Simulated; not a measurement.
Input file:

```yaml
crystal:
  lattice:
    - [1.8592146739, 1.0734180925, 4.9517713503]
    - [-1.8592146739, 1.0734180925, 4.9517713503]
    - [0.0, -2.146836185, 4.9517713503]
  atoms:
    - { symbol: Ca, position: [0.0, 0.0, 0.0] }
    - { symbol: C, position: [0.5, 0.5, 0.5] }
    - { symbol: "N", position: [0.416817608, 0.416817608, 0.416817608] }
    - { symbol: "N", position: [0.583182392, 0.583182392, 0.583182392] }
basis:
  ecutwfc: 420
kpoints:
  mp_grid: { grid: [9, 9, 9] }
hamiltonian:
  xc: pbe
scf:
  occupations: { method: gaussian, width: 0.02 }
  n_extra_bands: 16
output:
  forces: false
  stress: false
  eigenvalues: true
  optics: { e_range: [0, 14], sigma: 0.1, nscf_kmesh: { grid: [14, 14, 14] } }
checkpoint:
  read: start.run
  write: ck
  compress: false
  write_wavefunctions: false
  write_every: 100000
```

Command:
```bash
dft run input.yaml --threads 1 --pin off --max-ram 2560MiB --backend cpu --events-out ev --progress --plain --runs-dir out
```

Theory: DFT PBE, scalar-relativistic, plane waves, PAW.

Abridged output (final results; tables in files aren't shown):

```
SCF 1 converged in 5 iterations: F = -2839.334943 eV  dr2 = 1.72e-12
SCF converged after 5 iterations
Free energy (F): -2839.334943 eV
Harris-Foulkes:  -2839.334943 eV  (|F-HF|=0.00e0)
Internal energy: -2839.334943 eV  (E = F + TS)
E sigma→0 (E₀):  -2839.334943 eV
Fermi energy:    6.427582 eV
--- Per-component energies (eV) ---
  E_band       = -192.313659
  E_kinetic    = 628.790117
  E_local      = -1463.529204  (includes V_loc(G=0)·N_el)
  E_nonlocal   = 183.834570
  E_hartree    = 475.301480
  E_xc         = -304.692642
  E_vxc        = -382.074471  (∫ρ·V_xc dr)
  E_paw        = -1212.588291  (= ΣΔE_a)
  E_vpaw       = -109.937836  (= ΣTr[D̂ρ^β])
  E_aug_tail   = 0.000200  (compensation charges beyond the density's cutoff)
  E_ewald      = -1146.451173
  E_smearing   =  0.000000  (= −TS)
--- Band table (eV; the first three rows and the last of 85) ---
  k-point 0: bands = ["-34.2268", "-15.4021", "-15.1509", "-15.1509", "-12.9770", "-10.7277", "-1.7541", "0.8360", "0.8360", "1.1641", "3.6419", "3.6419", "8.2407", "10.6412", "10.6412", "10.7260", "11.8311", "11.8311", "12.6055", "12.6055", "13.0205", "16.8102", "19.2225", "19.2398", "19.2398", "19.6728", "20.4037", "20.4037"]
  k-point 1: bands = ["-34.2242", "-15.3912", "-15.1959", "-15.1572", "-12.9325", "-10.7434", "-1.6547", "0.6584", "0.7821", "1.0585", "3.6741", "3.7060", "8.5725", "10.2716", "10.7207", "10.7371", "11.5141", "11.8265", "12.5483", "12.9503", "13.6413", "17.0026", "17.6869", "19.1199", "19.4597", "19.9264", "20.5447", "21.5457"]
  k-point 2: bands = ["-34.2176", "-15.3685", "-15.2979", "-15.1729", "-12.8251", "-10.7841", "-1.3909", "0.2420", "0.6518", "0.8164", "3.7289", "3.8667", "9.3332", "9.6770", "10.6949", "10.8274", "11.2981", "11.7683", "12.6112", "13.4888", "14.7455", "16.2877", "17.5430", "18.7392", "19.2723", "20.0908", "20.7766", "23.1067"]
  k-point 84: bands = ["-34.2240", "-15.4500", "-15.1897", "-15.1570", "-12.7236", "-10.9635", "-0.5860", "-0.2118", "0.4800", "0.5199", "4.4434", "4.5880", "9.0595", "9.1826", "9.3798", "10.4548", "11.1354", "11.2337", "12.8220", "14.4457", "14.5901", "15.9147", "16.5036", "17.4275", "21.1721", "21.8591", "22.4744", "23.7017"]
```

The calculation finished and met its thresholds.

It took 3.2 min on 1 thread of Arm Neoverse N1 (shared host), peak memory 1.7 GiB.

The run starts from the saved density of an earlier one, so iterations and time are fewer than from atoms.